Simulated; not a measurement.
# Rigid cleavage in SiO₂

All numbers below come from an electronic-structure code, DFT r2SCAN, scalar-relativistic, plane waves, PAW. The runs took a 500 eV cutoff, a Γ-centred 5×5×2 mesh and Gaussian smearing (0.05 eV). No spin polarisation. Energies are free energies at this smearing, counted from the undisturbed cell; pressure is positive in compression.

The starting cell (relaxed at this level):

```
Si O
1.0
     0.00000    4.92180    0.00000
    -4.26245    2.46090    0.00000
    -0.00001    0.00000   10.83368
Si O
6 12
Direct
  0.00010 0.53090 0.69618
  0.00010 0.53090 0.19618
  0.46921 0.00000 0.86285
  0.46921 0.00000 0.36285
  0.53100 0.46910 0.02952
  0.53100 0.46910 0.52952
  0.58688 0.14442 0.97048
  0.58688 0.14442 0.47048
  0.41331 0.73121 0.92189
  0.41331 0.73121 0.42189
  0.14452 0.26879 0.80381
  0.14452 0.26879 0.30381
  0.26894 0.58674 0.63715
  0.26894 0.58674 0.13715
  0.73131 0.85558 0.75522
  0.73131 0.85558 0.25522
  0.85567 0.41326 0.08855
  0.85567 0.41326 0.58855
```

The cut lies on the cell's a–b face, a (0 0 1) plane (indices in the standard cell, whose axes needn't be the Cartesian ones shown) of area 20.98 Å², between layers 0.64 Å apart. Vector c is lengthened by d along the normal with the atoms' Cartesian places fixed: one unrelaxed cut a cell.

```tsv
d (Å)	energy (J/m²)	traction dE/dd (GPa)	gap on the mesh (eV)
-0.30	1.23	-87.9	6.17
0.00	0.00	0.0	6.61
0.25	?	?	5.78
0.50	2.05	66.5	4.29
0.75	3.79	70.8	2.60
1.00	?	?	1.16
1.50	7.75	24.4	0.09
2.00	?	5.7	?
3.00	8.63	1.1	0.04
4.50	8.72	0.3	0.00
6.00	8.75	0.1	0.01
```

Where the gap reads zero the k-mesh, chosen for the insulator, is on the coarse side.

Problem. Give the withheld values.

Solution. energy (J/m²) at d (Å) = 0.25: 0.61; traction dE/dd (GPa) at d (Å) = 0.25: 44.8; energy (J/m²) at d (Å) = 1.00: 5.49; traction dE/dd (GPa) at d (Å) = 1.00: 63.3; energy (J/m²) at d (Å) = 2.00: 8.38; gap on the mesh (eV) at d (Å) = 2.00: 0.07.

Cost: 10 of the runs behind this (r2SCAN single point; inputs of 18 atoms) took 45 s to 3.5 min of wall time each (median 95 s), on 2 threads of Arm Neoverse N1. Launch command: `dft run input.yaml --threads 2 --pin off --max-ram 5120MiB --backend cpu --events-out ev --progress --plain --runs-dir out`. The hosts were shared with other jobs. The program was a development build.
